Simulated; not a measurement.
# TlBi2 (P6/mmm): notebook

Aim: see how the results for TlBi2 move with the level of theory and the settings. Levels: PBE, PBE+D3(BJ). Tasks: single point, relaxation of cell and atoms.

All numbers are computed with an electronic-structure code; they aren't measurements. Logs are shortened: lines on timing, memory, paths and dates and some standing lists are left out, and cuts for length are marked.

## (1) Starting point

It takes space group P6/mmm (No. 191, hexagonal). Conventional cell: a = 5.709 Å, b = 5.709 Å, c = 3.394 Å, α = 90.00°, β = 90.00°, γ = 120.00°. Around Bi (site symmetry -6m2) lie 5 Bi at 3.30 to 3.39 Å and 6 Tl at 3.71 Å. Around Tl (site symmetry 6/mmm) lie 2 Tl at 3.39 Å and 12 Bi at 3.71 Å.

The cell is a database's computed one.

## (2) Single point, PBE

input.yaml reads:

```yaml
crystal:
  lattice:
    - [5.7086645028, 0.0, 0.0]
    - [-2.8543322514, 4.9438484811, 0.0]
    - [0.0, 0.0, 3.39375558]
  atoms:
    - { symbol: Bi, position: [0.3333333333, 0.6666666667, 0.5] }
    - { symbol: Bi, position: [0.6666666667, 0.3333333333, 0.5] }
    - { symbol: Tl, position: [0.0, 0.0, 0.0] }
hamiltonian:
  xc: pbe
  pseudopotentials: { kind: paw }
kpoints:
  mp_grid: { grid: [6, 6, 8] }
scf:
  occupations: { method: gaussian, width: 0.025 }
output:
  forces: true
  stress: true
  eigenvalues: true
```

Potentials or basis: built-in PAW.

Run with:

```console
dft run input.yaml --threads 2 --pin off --max-ram 5632MiB --backend cpu --events-out ev --progress --plain --runs-dir out
```

The log of the run:

```text
Warning: RAYON_NUM_THREADS=2 ignored (pool sized by the plan → 2); use --threads N
Engine: dft, aarch64-unknown-linux-gnu
Pseudopotentials: kind: paw
Pseudopotential: Bi, paw, valence charge 15, recommended cutoff 420 eV (normal), Bi.paw
Pseudopotential: Tl, paw, valence charge 13, recommended cutoff 420 eV (normal), Tl.paw
Functional definition: PBE
  parameter kappa = 0.804
  parameter beta = 0.06672455060314922
  exchange = pbe_x(kappa = kappa, mu = beta*pi^2/3)
  correlation = pbe_c(beta = beta)
Crystal: 3 atoms, lattice volume = 95.781 Å³
Basis set: ecut = 420 eV, 1883 PW (Γ), exchange–correlation on 80×80×48 points (8 copies of the dense FFT grid, shifted against one another)
Bands: 26, of which v1, the nominal top of the filled ones, is band 22 counted from 1 (21 counted from 0)
Symmetry: 24 space group operations
Space group: P6/mmm (ITA 191), of the structure as read, at distance tolerance 4.6e-5 Å
k-points: 35 of 288
Non-local potential: Bi, projectors of the file, l = 0: 2, l = 1: 2, l = 2: 2, l = 3: 2
Non-local potential: Tl, projectors of the file, l = 0: 2, l = 1: 2, l = 2: 2, l = 3: 1
PAW form: soft (Blöchl's): semilocal exchange-correlation on the pseudo side does not see the compensation charge
PAW one-centre angular grid: Bi, 590 points (default); XC on 64 Gauss nodes
PAW one-centre angular grid: Tl, 590 points (default); XC on 64 Gauss nodes
Initial density: superposition of atomic densities (neutral atoms: chi_scale 0, normalization atom), corrected by the library's trained network
Initial wavefunctions: pseudopotential atomic-orbital guess
Functional: x = pbe(κ = 0.804, μ = 0.2195149727645171), c = pbe(β = 0.06672455060314922)
SCF iter   1: F=—  HF=-36237.288002 eV  |F-HF|=—  |Δ(HF+E_count)|=         —  Δρ=1.28e-3  dr2=2.04e-3  ethr=1.77e-3  ⟨swp⟩=6.8  Hψ=4331  notcnv=0
preconditioner: auto → Kerker (q_TF=auto, 2.387 Å⁻¹)  [metal: Δε(μ)=0.026 eV  Ē_g=17.402 eV  σ=0.025 eV  W_gap=0.48  n_scr=26 (ndim 8)  ℏωp=24.9 eV  f_vac=0.000  D(μ)=3.91/eV (n_scr^D=32)]
SCF iter   2: F=—  HF=-36237.286432 eV  |F-HF|=—  |Δ(HF+E_count)|=   1.57e-3  Δρ=7.03e-4  dr2=5.81e-4  ethr=4.74e-6  ⟨swp⟩=2.1  Hψ=2010  notcnv=0  defer=3
SCF iter   3: F=—  HF=-36237.286494 eV  |F-HF|=—  |Δ(HF+E_count)|=   6.19e-5  Δρ=2.67e-4  dr2=8.40e-5  ethr=1.35e-6  ⟨swp⟩=2.3  Hψ=1370  notcnv=0  defer=4
SCF iter   4: F=—  HF=-36237.286473 eV  |F-HF|=—  |Δ(HF+E_count)|=   2.14e-5  Δρ=9.30e-5  dr2=7.36e-6  ethr=1.95e-7  ⟨swp⟩=2.4  Hψ=1349  notcnv=0  defer=4
SCF iter   5: F=—  HF=-36237.286473 eV  |F-HF|=—  |Δ(HF+E_count)|=   2.92e-8  Δρ=1.76e-5  dr2=4.48e-7  ethr=1.71e-8  ⟨swp⟩=2.0  Hψ=1644  notcnv=0  defer=4
SCF iter   6: F=-36237.286473 eV  HF=-36237.286473 eV  |F-HF|=6.75e-8  |Δ(HF+E_count)|=   1.10e-7  Δρ=1.01e-5  dr2=7.60e-8  ethr=2.33e-10  ⟨swp⟩=7.0  Hψ=4383  notcnv=0
SCF 1 converged in 6 iterations: F = -36237.286473 eV  dr2 = 7.60e-8
SCF converged after 6 iterations
Free energy (F): -36237.286473 eV
Harris-Foulkes:  -36237.286473 eV  (|F-HF|=6.75e-8)
Internal energy: -36237.285182 eV  (E = F + TS)
E sigma→0 (E₀):  -36237.285827 eV
Entropy (-TS):   -0.001291 eV (-0.430 meV/atom)
Fermi energy:    10.709382 eV
--- Per-component energies (eV) ---
  E_band       = -187.751935
  E_kinetic    = 937.042003
  E_local      = -3809.159366  (includes V_loc(G=0)·N_el)
  E_nonlocal   = 1436.460763
  E_hartree    = 1260.969928
  E_xc         = -533.526949
  E_vxc        = -430.789001  (∫ρ·V_xc dr)
  E_paw        = -31489.371098  (= ΣΔE_a)
  E_vpaw       = -843.257088  (= ΣTr[D̂ρ^β])
  E_aug_tail   = -0.000831  (compensation charges beyond the density's cutoff)
  E_ewald      = -4039.699632
  E_smearing   = -0.001291  (= −TS)
  E_closure    = 0.000000  (closes the sum)
  Σ components = -36237.286473   (vs F -36237.286473, Δ=0.00e0)
--- Forces (eV/Å), atoms counted from 1 ---
  atom   1  Bi     0.00000000     0.00000000     0.00000000
  atom   2  Bi    -0.00000000    -0.00000000     0.00000000
  atom   3  Tl     0.00000000     0.00000000     0.00000000
  max |Σ_I F_I| component: 3.70e-17 eV/Å
--- Stress (GPa, compression-positive) ---
        0.673512      -0.000000       0.000000
       -0.000000       0.673512       0.000000
        0.000000       0.000000       0.995146
  P = ⅓ Tr σ = 0.7807 GPa (7.807 kbar)
--- Band table (eV; the first three rows and the last of 35) ---
  k-point 0: bands = ["-12.4521", "-12.3740", "-12.3740", "-12.3532", "-12.2993", "-12.2993", "-12.2912", "-12.2912", "-12.2493", "-12.2493", "-2.2362", "-1.1713", "-0.8997", "-0.8997", "-0.7521", "-0.7521", "0.7022", "4.5727", "7.4377", "7.4377", "8.7343", "8.7343", "12.8016", "15.9192", "17.0935", "17.0935"]
  k-point 1: bands = ["-12.4253", "-12.3731", "-12.3731", "-12.3242", "-12.3090", "-12.3090", "-12.2904", "-12.2904", "-12.2574", "-12.2574", "-2.0646", "-1.0872", "-0.8919", "-0.8919", "-0.7889", "-0.7889", "0.8605", "4.6891", "7.6002", "7.6002", "8.9811", "8.9811", "11.1674", "14.2412", "16.9170", "16.9170"]
  k-point 2: bands = ["-12.3709", "-12.3709", "-12.3606", "-12.3325", "-12.3325", "-12.2887", "-12.2887", "-12.2768", "-12.2768", "-12.2539", "-1.5843", "-0.8829", "-0.8757", "-0.8757", "-0.8733", "-0.8733", "1.3034", "4.9405", "8.0431", "8.0431", "9.0112", "9.6980", "9.6980", "11.6644", "14.3008", "15.8535"]
  k-point 34: bands = ["-12.4276", "-12.3735", "-12.3520", "-12.3520", "-12.3357", "-12.3357", "-12.2977", "-12.2219", "-12.1846", "-12.1846", "-1.0711", "-1.0711", "-0.8502", "-0.8502", "-0.6235", "0.6837", "0.6837", "5.8196", "6.9407", "6.9570", "6.9570", "11.1121", "11.1121", "11.8754", "13.7929", "13.7929"]
```

Run time: 2.3 s. Hardware: 2 threads of Arm Neoverse V2, shared host; peak memory 0.39 GiB.

What came out:

```
Free energy            : -36237.2865 eV
Pressure               : 0.8 GPa
Band gap on the k mesh : none (metal or under the smearing width)
```

Caveat: spin-orbit coupling is left out, which moves the levels of the heavy elements.

## (3) Single point, PBE

input.yaml, as its differences from that of step 2:

```diff
@@ -15,3 +15,3 @@
 scf:
-  occupations: { method: gaussian, width: 0.025 }
+  occupations: { method: gaussian, width: 0.026 }
 output:
```

Potentials or basis: built-in PAW.

Run with:

```console
dft run input.yaml --threads 2 --pin off --max-ram 5632MiB --backend cpu --events-out ev --progress --plain --runs-dir out
```

The log of the run:

```text
Warning: RAYON_NUM_THREADS=2 ignored (pool sized by the plan → 2); use --threads N
[... 9 set-up lines as earlier in the session ...]
Crystal: 3 atoms, lattice volume = 95.781 Å³
Basis set: ecut = 420 eV, 1883 PW (Γ), exchange–correlation on 80×80×48 points (8 copies of the dense FFT grid, shifted against one another)
Bands: 26, of which v1, the nominal top of the filled ones, is band 22 counted from 1 (21 counted from 0)
[... 2 set-up lines as earlier in the session ...]
k-points: 35 of 288
[... 6 set-up lines as earlier in the session ...]
[... 19 lines left out ...]
  E_band       = -187.751481
  E_kinetic    = 937.042221
  E_local      = -3809.159889  (includes V_loc(G=0)·N_el)
  E_nonlocal   = 1436.460676
  E_hartree    = 1260.970355
  E_xc         = -533.526963
  E_vxc        = -430.789022  (∫ρ·V_xc dr)
  E_paw        = -31489.371095  (= ΣΔE_a)
  E_vpaw       = -843.257052  (= ΣTr[D̂ρ^β])
  E_aug_tail   = -0.000831  (compensation charges beyond the density's cutoff)
  E_ewald      = -4039.699632
  E_smearing   = -0.001366  (= −TS)
  E_closure    = -0.000000  (closes the sum)
  Σ components = -36237.286525   (vs F -36237.286525, Δ=0.00e0)
--- Forces (eV/Å), atoms counted from 1 ---
  atom   1  Bi     0.00000000     0.00000000     0.00000000
  atom   2  Bi    -0.00000000    -0.00000000     0.00000000
  atom   3  Tl     0.00000000    -0.00000000     0.00000000
  max |Σ_I F_I| component: 7.40e-17 eV/Å
--- Stress (GPa, compression-positive) ---
        0.677031       0.000000       0.000000
        0.000000       0.677031       0.000000
        0.000000       0.000000       0.988594
  P = ⅓ Tr σ = 0.7809 GPa (7.809 kbar)
--- Band table (eV; the first three rows and the last of 35) ---
  k-point 0: bands = ["-12.4521", "-12.3739", "-12.3739", "-12.3532", "-12.2992", "-12.2992", "-12.2911", "-12.2911", "-12.2492", "-12.2492", "-2.2361", "-1.1714", "-0.8998", "-0.8998", "-0.7522", "-0.7522", "0.7022", "4.5726", "7.4377", "7.4377", "8.7343", "8.7343", "12.8016", "15.9192", "17.0935", "17.0935"]
  k-point 1: bands = ["-12.4253", "-12.3730", "-12.3730", "-12.3242", "-12.3090", "-12.3090", "-12.2903", "-12.2903", "-12.2574", "-12.2574", "-2.0646", "-1.0873", "-0.8920", "-0.8920", "-0.7890", "-0.7890", "0.8605", "4.6890", "7.6002", "7.6002", "8.9811", "8.9811", "11.1674", "14.2412", "16.9170", "16.9170"]
  k-point 2: bands = ["-12.3708", "-12.3708", "-12.3606", "-12.3325", "-12.3325", "-12.2886", "-12.2886", "-12.2768", "-12.2768", "-12.2539", "-1.5843", "-0.8830", "-0.8758", "-0.8758", "-0.8734", "-0.8734", "1.3035", "4.9404", "8.0432", "8.0432", "9.0112", "9.6980", "9.6980", "11.6644", "14.3007", "15.8535"]
  k-point 34: bands = ["-12.4275", "-12.3735", "-12.3519", "-12.3519", "-12.3356", "-12.3356", "-12.2977", "-12.2218", "-12.1846", "-12.1846", "-1.0712", "-1.0712", "-0.8503", "-0.8503", "-0.6236", "0.6837", "0.6837", "5.8195", "6.9407", "6.9570", "6.9570", "11.1122", "11.1122", "11.8753", "13.7929", "13.7929"]
```

Run time: 2.3 s. Hardware: 2 threads of Arm Neoverse V2, shared host; peak memory 0.39 GiB.

What came out:

```
Free energy            : -36237.2865 eV
Pressure               : 0.8 GPa
Band gap on the k mesh : none (metal or under the smearing width)
```

Caveat: spin-orbit coupling is left out, which moves the levels of the heavy elements.

## (4) Relaxation of cell and atoms, PBE+D3(BJ)

input.yaml, as its differences from that of step 3:

```diff
@@ -12,2 +12,3 @@
   pseudopotentials: { kind: paw }
+  dispersion: d3bj
 kpoints:
@@ -15,3 +16,3 @@
 scf:
-  occupations: { method: gaussian, width: 0.026 }
+  occupations: { method: fermi_dirac, width: 0.05 }
 output:
@@ -20 +21,5 @@
   eigenvalues: true
+relax:
+  f_tol: 0.01
+  max_steps: 40
+  cell: { stress_tol: 0.05 }
```

Run with:

```console
dft run input.yaml --threads 2 --pin off --max-ram 5632MiB --backend cpu --events-out ev --progress --plain --runs-dir out
```

Run time: 9.8 s. Hardware: 2 threads of Arm Neoverse V2, shared host; peak memory 0.41 GiB.

It converged, with:

```yaml
Free_energy: -36238.5850 eV
Relaxed_volume: 30.95 Å³/atom
Relaxed_cell: a = 5.652 Å, b = 5.652 Å, c = 3.356 Å, α = 90.00°, β = 90.00°, γ = 120.00°
Space_group_after_relaxing_to_0.05_Å: P6/mmm (No. 191)
Energy_gained_by_relaxing: 4.3 meV/atom
Ionic_steps: 4
Pressure_after_relaxing: 0.0 GPa
Band_gap_on_the_k_mesh: none (metal or under the smearing width)
```

The path:
```csv
step,energy change (eV),largest force (eV/Å),volume (Å³)
1,0.0000,0.0000,95.78
2,-0.0133,0.0000,92.44
3,-0.0135,0.0000,92.84
4,-0.0128,0.0000,92.84
```

Final structure:
```
Bi Tl
1.0
     5.65201    0.00000    0.00000
    -2.82600    4.89478    0.00000
     0.00000    0.00000    3.35569
Bi Tl
2 1
Direct
  0.33333 0.66667 0.50000
  0.66667 0.33333 0.50000
  0.00000 0.00000 0.00000
```

Levels at points of the mesh, in eV from the Fermi level:
```csv
k point,band 20,band 21,band 22,band 23,band 24,band 25
"(0.00, 0.00, 0.00)",-3.40,-2.11,-2.11,2.15,5.44,6.49
"(0.00, 0.00, -0.50)",-1.97,-1.91,-1.91,-0.47,1.34,1.34
"(0.00, -0.50, 0.00)",-0.62,-0.18,1.74,2.80,3.27,3.30
"(0.00, -0.50, -0.50)",-2.83,-2.66,-2.43,1.11,2.21,2.27
```

Caveat: the plane-wave basis is chosen anew once the cell has moved, so the energies of steps on either side of that aren't comparable; spin-orbit coupling is left out, which moves the levels of the heavy elements; pairwise dispersion overbinds metals, which lowers pressure and volume.

## (5) The runs side by side

| task | level | cell | smearing | gap on the mesh (eV) | pressure (GPa) |
| --- | --- | --- | --- | --- | --- |
| single point | PBE | as given | gaussian 0.025 eV | none | 0.8 |
| single point | PBE | as given | gaussian 0.026 eV | none | 0.8 |
| relaxation of cell and atoms | PBE+D3(BJ) | relaxed | fermi-dirac 0.05 eV | none | 0.0 |

Alike in all rows: potentials or basis built-in PAW; no spin polarisation; k mesh 6 × 6 × 8; cutoff (eV) 420.

Caveats: spin-orbit coupling is left out, which moves the levels of the heavy elements; the plane-wave basis is chosen anew once the cell has moved, so the energies of steps on either side of that aren't comparable (some runs); pairwise dispersion overbinds metals, which lowers pressure and volume (some runs).

Total energies depend on the potentials used, so only differences within one code and one set of settings carry meaning.
